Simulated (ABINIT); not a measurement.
# Te2W in ABINIT: band structure with SCAN

Aim: the band structure of Te2W with SCAN.

All numbers are computed with ABINIT 10.8.3 (patched build); they aren't measurements. Logs are shortened: lines on timing, memory, paths and dates and some standing lists are left out, and cuts for length are marked. The log counts tension as positive stress, the text compression.

## Step 1: The slab as given

The cell holds a slab with vacuum, 3 atoms: a = 3.561 Å, b = 3.561 Å, c = 17.382 Å, α = 90.00°, β = 90.00°, γ = 120.00°.

## Step 2: Band structure, SCAN

Contents of run.abi:

```
# Datasets: ground state, then fixed potential
ndtset 2

# Pseudopotentials
pp_dirpath "./"
pseudos "W.GGA_PBE-JTH.xml, Te.GGA_PBE-JTH.xml"

# Structure
acell 3.560595159 3.560595159 17.38239018 Angstrom
rprim
     1.0000000000     0.0000000000     0.0000000000
    -0.5000000000     0.8660254038     0.0000000000
     0.0000000000     0.0000000000     1.0000000000
ntypat 2
znucl 74 52
natom 3
typat 1 2 2
xred
     0.0000000000     0.0000000000     0.0000000000
     0.3333333333     0.6666666667     0.1031668700
     0.3333333333     0.6666666667     0.8968331300

# Plane-wave basis
ecut 517.016339 eV
pawecutdg 38.0

# Exchange and correlation
ixc -263267
usekden 1
pawxcdev 0

# Bands and occupations
occopt 3
tsmear 0.00183747

# SCF cycle
nstep 100

# Output
iomode 3
prtwf 0
prteig 0
prtebands 0
enunit 1
prtden1 1
prtkden1 1

# Dataset 1
kptopt1 1
ngkpt1 9 9 2
nshiftk1 1
shiftk1 0.0 0.0 0.0
nband1 17
tolvrs1 1.0e-7

# Dataset 2: bands along G-M-K-G-A-L-H-A
iscf2 -2
getden2 1
getkden2 1
nband2 23
nbdbuf2 4
tolwfr2 1.0e-11
kptopt2 -7
ndivsm2 5
prteig2 1
kptbounds2
     0.0000000000     0.0000000000     0.0000000000
     0.5000000000     0.0000000000     0.0000000000
     0.3333333333     0.3333333333     0.0000000000
     0.0000000000     0.0000000000     0.0000000000
     0.0000000000     0.0000000000     0.5000000000
     0.5000000000     0.0000000000     0.5000000000
     0.3333333333     0.3333333333     0.5000000000
     0.0000000000     0.0000000000     0.5000000000
```

Potentials or basis: JTH PAW PBE v2.0.

Started as:

```bash
$ abinit run.abi > log 2>&1
```

run.abo:

```text
.Version 10.8.3 of ABINIT
 DATASET    1 : space group P-6 m 2 (#187); Bravais hP (primitive hexag.)
================================================================================
 Values of the parameters that define the memory need for DATASET  1.
     intxc =       0    ionmov =       0      iscf =      17    lmnmax =      18
     lnmax =       6     mgfft =     135  mpssoang =       3    mqgrid =    9116
     natom =       3  nloc_mem =       2    nspden =       1   nspinor =       1
    nsppol =       1      nsym =      12    n1xccc =       1    ntypat =       2
    occopt =       3   xclevel =       2
       mpw =        5148          nfft =      121500          nkpt =          24
 PAW method is used; the additional fine FFT grid is defined by:
   mgfftf=       192    nfftf =    307200
================================================================================
================================================================================

 DATASET    2 : space group P-6 m 2 (#187); Bravais hP (primitive hexag.)
================================================================================
 Values of the parameters that define the memory need for DATASET  2.
     intxc =       0    ionmov =       0      iscf =      -2    lmnmax =      18
     lnmax =       6     mgfft =     135  mpssoang =       3    mqgrid =    9116
     natom =       3  nloc_mem =       2    nspden =       1   nspinor =       1
    nsppol =       1      nsym =      12    n1xccc =       1    ntypat =       2
    occopt =       3   xclevel =       2
       mpw =        5168          nfft =      121500          nkpt =         160
 PAW method is used; the additional fine FFT grid is defined by:
   mgfftf=       192    nfftf =    307200
================================================================================
================================================================================

--------------------------------------------------------------------------------
------------- Echo of variables that govern the present computation ------------
--------------------------------------------------------------------------------
 -outvars: echo values of preprocessed input variables --------
            acell      6.7285496957E+00  6.7285496957E+00  3.2847956854E+01 Bohr
              amu      1.83850000E+02  1.27600000E+02
             ecut      1.90000000E+01 Hartree
           enunit           1
           getden1          0
           getden2          1
          getkden1          0
          getkden2          1
             iscf1         17
             iscf2         -2
                       outvar_i_n : Printing only first  50 k-points.
              ixc     -263267
           jdtset        1    2
                       outvar_i_n : Printing only first  50 k-points.
           kptopt1          1
           kptopt2         -7
         kptrlatt        9    0    0      0    9    0      0    0    2
          kptrlen1     6.05569473E+01
          kptrlen2     3.00000000E+01
            natom           3
            nband1         17
            nband2         23
           nbdbuf1          0
           nbdbuf2          4
           ndtset           2
           ndivsm1          0
           ndivsm2          5
            ngfft          30      30     135
          ngfftdg          40      40     192
             nkpt1         24
             nkpt2        160
            nstep         100
             nsym          12
           ntypat           2
           occopt           3
        pawecutdg      3.80000000E+01 Hartree
         pawxcdev           0
        prtebands           0
           prteig1          0
           prteig2          1
          prtkden           1
            prtwf           0
            rprim      1.0000000000E+00  0.0000000000E+00  0.0000000000E+00
                      -5.0000000000E-01  8.6602540380E-01  0.0000000000E+00
                       0.0000000000E+00  0.0000000000E+00  1.0000000000E+00
           shiftk1     0.00000000E+00  0.00000000E+00  0.00000000E+00
           shiftk2     5.00000000E-01  5.00000000E-01  5.00000000E-01
          spgroup         187
           tolvrs1     1.00000000E-07
           tolvrs2     0.00000000E+00
           tolwfr1     0.00000000E+00
           tolwfr2     1.00000000E-11
           tsmear      1.83747000E-03 Hartree
            typat      1  2  2
          usekden           1
           useylm           1
                       outvars : Printing only first  50 k-points.
[... 273 lines left out ...]
 Non-SCF case, kpt    1 (  0.00000  0.00000  0.00000), residuals and eigenvalues=
  9.01E-12  6.43E-12  8.90E-12  8.91E-12  7.70E-12  6.59E-12  4.17E-12  8.16E-12
  4.88E-12  8.39E-12  7.78E-12  4.74E-12  3.21E-12  7.51E-12  2.59E-12  3.73E-12
  7.93E-12  2.47E-12  8.67E-12  4.09E-12  2.88E-12  1.71E-10  1.55E-05
 -2.9287E+00 -1.5929E+00 -1.5929E+00 -1.5924E+00 -6.6967E-01 -6.2148E-01
 -3.8806E-01 -2.4557E-01 -2.4245E-01 -2.4245E-01 -2.0753E-01 -2.0753E-01
 -1.8978E-01 -5.2039E-02 -5.2039E-02 -4.1975E-02 -4.1975E-02 -1.3574E-02
  1.1815E-02  2.5702E-02  6.1202E-02  1.1496E-01  1.2932E-01
 Non-SCF case, kpt    2 (  0.01786  0.00000  0.00000), residuals and eigenvalues=
  9.23E-12  9.79E-12  7.11E-12  5.07E-12  4.91E-12  4.41E-12  3.57E-12  6.59E-12
  7.30E-12  3.05E-12  3.03E-12  4.22E-12  4.36E-12  3.28E-12  8.40E-12  6.25E-12
[... 1255 lines left out ...]
  2.75E-12  2.43E-12  9.22E-12  5.49E-12  6.40E-12  4.61E-12  6.89E-12  3.45E-12
  7.45E-12  7.95E-12  1.32E-12  7.04E-12  5.51E-12  6.10E-12  1.46E-09
 -2.9287E+00 -1.5929E+00 -1.5929E+00 -1.5924E+00 -6.6950E-01 -6.2137E-01
 -3.8786E-01 -2.4587E-01 -2.4294E-01 -2.4231E-01 -2.0779E-01 -2.0746E-01
 -1.8979E-01 -5.2768E-02 -5.1812E-02 -4.3363E-02 -4.2341E-02 -9.1550E-03
  5.0687E-04  4.3231E-02  5.4767E-02  1.0239E-01  1.3023E-01
 Non-SCF case, kpt  160 (  0.00000  0.00000  0.50000), residuals and eigenvalues=
  8.52E-12  7.30E-12  6.95E-12  8.49E-12  6.97E-12  5.49E-12  2.18E-12  6.91E-12
  9.02E-12  5.45E-12  3.31E-12  6.45E-12  8.01E-12  6.28E-12  7.28E-12  5.58E-12
  2.77E-12  3.37E-12  7.85E-12  9.92E-12  9.74E-12  2.52E-12  1.50E-07
 -2.9287E+00 -1.5929E+00 -1.5929E+00 -1.5924E+00 -6.6967E-01 -6.2148E-01
 -3.8806E-01 -2.4557E-01 -2.4245E-01 -2.4245E-01 -2.0753E-01 -2.0753E-01
 -1.8978E-01 -5.2038E-02 -5.2038E-02 -4.1974E-02 -4.1974E-02 -1.0012E-02
  3.1339E-04  4.2519E-02  5.4582E-02  1.0225E-01  1.2909E-01

Result for kinetic energy density :

--------------------------------------------------------------------------------
 Total kinetic energy density [Ha/Bohr^3]
)     Maximum=    2.0523E-01  at reduced coord.    0.9750    0.9500    0.9740
)     Minimum=    1.1417E-08  at reduced coord.    0.3250    0.6500    0.4844
   Integrated=    1.1830E+01
--------------------------------------------------------------------------------

--- !ResultsGS
iteration_state: {dtset: 2, }
comment   : Summary of ground state results
lattice_vectors:
- [  6.7285497,   0.0000000,   0.0000000, ]
- [ -3.3642748,   5.8270950,   0.0000000, ]
- [  0.0000000,   0.0000000,  32.8479569, ]
lattice_lengths: [   6.72855,    6.72855,   32.84796, ]
lattice_angles: [ 90.000,  90.000, 120.000, ] # degrees, (23, 13, 12)
lattice_volume:   1.2878993E+03
convergence: {deltae:  0.000E+00, res2:  0.000E+00, residm:  9.996E-12, diffor:  0.000E+00, }
etotal    :   4.96311545E-02
entropy   :   0.00000000E+00
fermie    :  -1.49265868E-01
cartesian_stress_tensor: null
pressure_GPa: null
xred      :
- [  0.0000E+00,   0.0000E+00,   0.0000E+00,  W]
- [  3.3333E-01,   6.6667E-01,   1.0317E-01, Te]
- [  3.3333E-01,   6.6667E-01,   8.9683E-01, Te]
cartesian_forces: null
force_length_stats: {min: null, max: null, mean: null, }
...

 Integrated electronic density in atomic spheres:
 ------------------------------------------------
 Atom  Sphere_radius  Integrated_density
    1        2.41189         11.62178227
    2        2.31107          3.18417551
    3        2.31107          3.18417551

================================================================================

 ----iterations are completed or convergence reached----

 Mean square residual over all n,k,spin=   60.178E-13; max=  99.955E-13
 reduced coordinates (array xred) for    3 atoms
       0.000000000000      0.000000000000      0.000000000000
       0.333333333333      0.666666666667      0.103166870000
       0.333333333333      0.666666666667      0.896833130000

 cartesian coordinates (angstrom) at end:
    1      0.00000000000000     0.00000000000000     0.00000000000000
    2     -0.00000000000000     2.05571057356087     1.79328678798934
    3     -0.00000000000000     2.05571057356087    15.58910339201067
 length scales=  6.728549695743  6.728549695743 32.847956853869 bohr
              =  3.560595159000  3.560595159000 17.382390180000 angstroms
 Eigenvalues (   eV  ) for nkpt= 160  k points:
 kpt#   1, nband= 23, wtk=  1.00000, kpt=  0.0000  0.0000  0.0000 (reduced coord)
 -79.69427  -43.34474  -43.34474  -43.33184  -18.22263  -16.91124  -10.55960   -6.68239
  -6.59743   -6.59743   -5.64725   -5.64725   -5.16411   -1.41606   -1.41606   -1.14218
  -1.14218   -0.36938    0.32149    0.69939    1.66540    3.12835    3.51897
 kpt#   2, nband= 23, wtk=  1.00000, kpt=  0.0179  0.0000  0.0000 (reduced coord)
 -79.69426  -43.34509  -43.34482  -43.33178  -18.21778  -16.90817  -10.55403   -6.69080
  -6.61130   -6.59342   -5.65462   -5.64514   -5.16447   -1.43670   -1.40961   -1.18185
  -1.15255   -0.34792    0.32713    0.71616    1.67782    3.13329    3.55087
 kpt#   3, nband= 23, wtk=  1.00000, kpt=  0.0357  0.0000  0.0000 (reduced coord)
 -79.69422  -43.34613  -43.34507  -43.33158  -18.20324  -16.89899  -10.53739   -6.71551
  -6.65261   -6.58146   -5.67655   -5.63984   -5.16578   -1.49576   -1.39064   -1.28736
  -1.18315   -0.29502    0.34393    0.76387    1.71567    3.14807    3.64521
 kpt#   4, nband= 23, wtk=  1.00000, kpt=  0.0536  0.0000  0.0000 (reduced coord)
 -79.69417  -43.34786  -43.34549  -43.33126  -18.17908  -16.88374  -10.50978   -6.75522
  -6.72018   -6.56166   -5.71224   -5.63361   -5.16854   -1.58526   -1.43428   -1.36002
  -1.23254   -0.22933    0.37158    0.83535    1.78037    3.17251    3.79345
 kpt#   5, nband= 23, wtk=  1.00000, kpt=  0.0714  0.0000  0.0000 (reduced coord)
[... 609 lines left out ...]
  -6.71513   -6.56334   -5.71281   -5.63095   -5.16831   -1.57976   -1.42172   -1.36182
  -1.23165   -0.11484    0.05544    1.32439    1.53024    2.81786    3.77346
 kpt# 158, nband= 23, wtk=  1.00000, kpt=  0.0202  0.0202  0.5000 (reduced coord)
 -79.69423  -43.34608  -43.34506  -43.33159  -18.20402  -16.89948  -10.53828   -6.71421
  -6.65037   -6.58216   -5.67603   -5.63948   -5.16573   -1.49285   -1.39157   -1.28094
  -1.18208   -0.19020    0.02950    1.23331    1.50533    2.79784    3.63389
 kpt# 159, nband= 23, wtk=  1.00000, kpt=  0.0101  0.0101  0.5000 (reduced coord)
 -79.69426  -43.34507  -43.34482  -43.33178  -18.21797  -16.90830  -10.55426   -6.69047
  -6.61075   -6.59358   -5.65437   -5.64520   -5.16448   -1.43590   -1.40986   -1.17998
  -1.15217   -0.24912    0.01379    1.17637    1.49029    2.78619    3.54379
 kpt# 160, nband= 23, wtk=  1.00000, kpt=  0.0000  0.0000  0.5000 (reduced coord)
 -79.69427  -43.34474  -43.34474  -43.33184  -18.22263  -16.91124  -10.55959   -6.68240
  -6.59740   -6.59740   -5.64722   -5.64722   -5.16412   -1.41603   -1.41603   -1.14217
  -1.14217   -0.27244    0.00853    1.15701    1.48526    2.78235    3.51271

== END DATASET(S) ==============================================================
================================================================================

 -outvars: echo values of variables after computation  --------
            acell      6.7285496957E+00  6.7285496957E+00  3.2847956854E+01 Bohr
           etotal1     4.9631154525E-02
            fcart1    -0.0000000000E+00 -0.0000000000E+00 -0.0000000000E+00
                      -0.0000000000E+00 -0.0000000000E+00 -4.3872993560E-03
                      -0.0000000000E+00 -0.0000000000E+00  4.3872993560E-03
            rprim      1.0000000000E+00  0.0000000000E+00  0.0000000000E+00
                      -5.0000000000E-01  8.6602540380E-01  0.0000000000E+00
                       0.0000000000E+00  0.0000000000E+00  1.0000000000E+00
           strten1     2.7210515409E-05  2.7210515257E-05  3.0552120749E-05
                       0.0000000000E+00  0.0000000000E+00  0.0000000000E+00
           xangst      0.0000000000E+00  0.0000000000E+00  0.0000000000E+00
                      -3.7922009785E-16  2.0557105736E+00  1.7932867880E+00
                      -3.7922009785E-16  2.0557105736E+00  1.5589103392E+01
             xred      0.0000000000E+00  0.0000000000E+00  0.0000000000E+00
                       3.3333333333E-01  6.6666666667E-01  1.0316687000E-01
                       3.3333333333E-01  6.6666666667E-01  8.9683313000E-01
 Calculation completed.
```

Run time: 30 min. Hardware: 1 thread of Arm Neoverse V2, shared host; peak memory 0.52 GiB.

Results:

| Item | Value |
| --- | --- |
| Free energy | 1.3505 eV |
| Largest force | 0.226 eV/Å |
| Band gap on the k mesh | 1.07 eV, direct |
| Band gap along the path | 1.07 eV, direct |
| Valence electrons inside the program's atomic spheres | W 11.62; Te 3.18 |

Forces on the atoms (eV/Å):
```
W    0.000  0.000  0.000
Te   0.000  0.000 -0.226
Te   0.000  0.000  0.226
```

Levels at the corners of the path, in eV from the valence-band top:
```
point  band 10  band 11  band 12  band 13  band 14  band 15  band 16  band 17
    Γ    -2.00    -1.05    -1.05    -0.57     3.18     3.18     3.46     3.46
    M    -2.64    -1.94    -1.09    -0.65     1.81     2.13     2.91     3.58
    K    -3.48    -3.37    -2.04     0.00     1.07     2.20     2.96     4.41
    Γ    -2.00    -1.05    -1.05    -0.57     3.18     3.18     3.46     3.46
    A    -2.00    -1.05    -1.05    -0.57     3.18     3.18     3.46     3.46
    L    -2.64    -1.94    -1.09    -0.65     1.81     2.13     2.91     3.58
    H    -3.48    -3.37    -2.04     0.00     1.07     2.20     2.96     4.41
    A    -2.00    -1.05    -1.05    -0.57     3.18     3.18     3.46     3.46
```

Caveat: meta-GGAs are numerically delicate in the vacuum of a slab; totals of a meta-GGA on PAW files have another zero than those of a GGA; the PAW data sets were made with another functional, which shifts forces and pressure a little; spin-orbit coupling is left out, which moves the levels of the heavy elements. SCAN opens gaps a little over a GGA but as a rule still falls short of measured ones.
